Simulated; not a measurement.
# CrBrO (Pmmn): equation of state

The task here is to estimate one member of a computed series from the others.

Method: DFT PBE, scalar-relativistic, plane waves, PAW.

The runs add the D3(BJ) dispersion term to the functional named. Spin polarisation is switched off on purpose; where the compound carries moments, volume, stiffness and gap are then not the real material's.

### The system as given

The structure is orthorhombic, space group Pmmn (No. 59). Conventional cell: a = 3.289 Å, b = 3.789 Å, c = 7.781 Å, α = 90.00°, β = 90.00°, γ = 90.00°. Around Cr (site symmetry mm2) lie 4 O at 1.90 to 2.03 Å and 2 Br at 2.47 Å. Br (site symmetry mm2) is surrounded by 2 Cr at 2.47 Å. O (site symmetry mm2) is surrounded by 4 Cr at 1.90 to 2.03 Å.

As a file:

```
Cr Br O
1.0
     3.28872    0.00000    0.00000
     0.00000    3.78857    0.00000
     0.00000    0.00000    7.78133
Cr Br O
2 2 2
Direct
  0.50000 0.50000 0.08060
  0.00000 0.00000 0.91940
  0.00000 0.50000 0.31758
  0.50000 0.00000 0.68242
  0.00000 0.50000 0.92708
  0.50000 0.00000 0.07292
```

This cell comes from an earlier session at PBE: 16.159 Å³/atom at -0.01 GPa, on a 10×8×4 mesh.

Volume factors to run: 0.980, 1.020, 0.960, 1.040.

Set-up of the first run:

The input, input.yaml:

```yaml
crystal:
  lattice:
    - [3.2666446017, 0.0, 0.0]
    - [0.0, 3.7631461439, 0.0]
    - [0.0, 0.0, 7.7291038878]
  atoms:
    - { symbol: Cr, position: [0.5, 0.5, 0.0805957041] }
    - { symbol: Cr, position: [0.0, 0.0, 0.9194042959] }
    - { symbol: Br, position: [0.0, 0.5, 0.3175751841] }
    - { symbol: Br, position: [0.5, 0.0, 0.6824248159] }
    - { symbol: O, position: [0.0, 0.5, 0.9270794597] }
    - { symbol: O, position: [0.5, 0.0, 0.0729205403] }
basis:
  ecutwfc: 420
  ecutrho_ratio: 4
kpoints:
  mp_grid: { grid: [10, 8, 4] }
hamiltonian:
  xc: pbe
  dispersion: d3bj
scf:
  occupations: { method: gaussian, width: 0.05 }
output:
  forces: true
  stress: true
  eigenvalues: true
relax:
  f_tol: 0.01
  max_steps: 40
  cell: { stress_tol: 0.1, fix: [volume] }
```

Run with:

```bash
$ dft run input.yaml --threads 2 --pin off --max-ram 5120MiB --backend cpu --events-out ev --progress --plain --runs-dir out
```

Steps of the session up to this table: Scaling the volume by 0.980; Volume × 1.020; Scaling the volume by 0.960; Volume × 1.040.

One of the session's tables, all rows but one given; the rest of the session is left out.

It belongs to the step «The fit». 

| volume (Å³/atom) | energy (meV/atom) | pressure (GPa) |
| --- | --- | --- |
| 15.512 | 2.68 | 1.48 |
| 15.835 | 0.58 | 0.66 |
| 16.159 | 0.00 | -0.01 |
| 16.482 | ? | ? |
| 16.805 | 2.01 | -0.90 |

Q: Estimate the row for volume (Å³/atom) = 16.482 from the others.

Worked estimate for «energy (meV/atom)». A straight line through the neighbours (16.159, 0.00) and (16.805, 2.01) gives 0.00 + (2.01 − 0.00) × (16.482 − 16.159) / (16.805 − 16.159) = 1.00; a parabola fitted to 3 rows on both sides gives 0.48.

As computed: energy (meV/atom): 0.58; pressure (GPa): -0.55. In «energy (meV/atom)» the line misses by +0.42 and the parabola by -0.10.

Timing: 5 of the runs behind this (inputs of 6 atoms) took 41 to 59 s of wall time each (median 52 s), on 2 threads of Intel Xeon Platinum 8488C (Sapphire Rapids). The hosts were shared, so the times are rough. The program was a development build.
